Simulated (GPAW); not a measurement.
Runs of GPAW 26.7.0 on Ir. It takes space group Fm-3m (No. 225, cubic). Conventional cell: a = 3.831 Å, b = 3.831 Å, c = 3.831 Å, α = 90.00°, β = 90.00°, γ = 90.00°. Around Ir (site symmetry m-3m) lie 12 Ir at 2.71 Å. 

| task | level | potentials or basis | spin | cell | k mesh | optimizer | fmax | max steps | convergence | band path | gap on the mesh (eV) | pressure (GPa) | V0 of scaled cells (Å³/atom) | relaxed volume (Å³/atom) | B0 (GPa) |
| --- | --- | --- | --- | --- | --- | --- | --- | --- | --- | --- | --- | --- | --- | --- | --- |
| relaxation of cell and atoms | PBEsol+D3(BJ) | PAW data sets generated in the run's folder for this functional, pw | off | relaxed | 12 × 12 × 12 | FIRE | 0.02 eV/Å | 60 | density=1e-05 forces=0.0001 | - | none | 0.2 | - | (a) | - |
| band structure | r2SCAN | GPAW PAW data sets (gpaw-data 1.2.1), pw | off | as given | 12 × 12 × 12 | - | - | - | - | GXWKGLUWLK,UX | - | 4.4 | - | - | - |
| equation of state | LDA | the program's PAW data sets (release 1.2.1) made for this functional, pw | off | as given | 12 × 12 × 12 | - | - | - | - | - | - | - | 13.75 | - | (b) |
| band structure | r2SCAN | GPAW PAW data sets (gpaw-data 1.2.1), pw | SOC, no magnetisation | as given | 12 × 12 × 12 | - | - | - | - | GXWKGLUWLK,UX | - | 4.4 | - | - | - |
| relaxation of cell and atoms | PBEsol+D4 | PAW data sets generated in the run's folder for this functional, pw | off | relaxed | 12 × 12 × 12 | LBFGS | 0.05 eV/Å | 40 | density=1e-05 forces=0.0001 | - | none | -0.1 | - | 13.80 | - |
| band structure | r2SCAN | GPAW PAW data sets (gpaw-data 1.2.1), pw | SOC, no magnetisation | as given | 9 × 9 × 9 | - | - | - | - | GXWKGLUWLK,UX | - | 4.3 | - | - | - |
| equation of state | PBEsol+D3(BJ) | PAW data sets generated in the run's folder for this functional, pw | off | as given | 12 × 12 × 12 | - | - | - | - | - | - | - | 13.70 | - | 413 |

Alike in all rows: cutoff (eV) 600; smearing fermi-dirac 0.05 eV.

**Question.** Fill in the values left out.

**Answer.** (a) 13.69; (b) 406.

Caveats: the PAW data sets were made with another functional, which shifts forces and pressure a little (some runs); the real-space grid changes only in steps as the cell moves (some runs); pairwise dispersion overbinds metals, which lowers pressure and volume (some runs); spin-orbit coupling was added after a scalar SCF, so levels and gaps hold it while energy, forces, pressure and moments don't (some runs); this program's spin-orbit splittings come out too wide for heavy elements (some runs); spin-orbit coupling is left out, which moves the levels of the heavy elements (some runs).

A k mesh can miss the band edges, and rows without SOC leave out spin-orbit coupling on Ir.

A gap of «none» marks a metal or a gap under the smearing width.

Runs at the PBE level aren't shown here.

Wall times: PBEsol+D3(BJ) cell relaxation, 17 s; PBEsol+D4 cell relaxation, 25 s; r2SCAN band structure (2 runs), 33 to 38 s each; LDA equation of state, 47 s; PBEsol+D3(BJ) equation of state, 50 s. They ran on one thread of Arm Neoverse V2. The times give a sense of scale, and aren't a controlled comparison. The hosts were shared, so the times are rough.
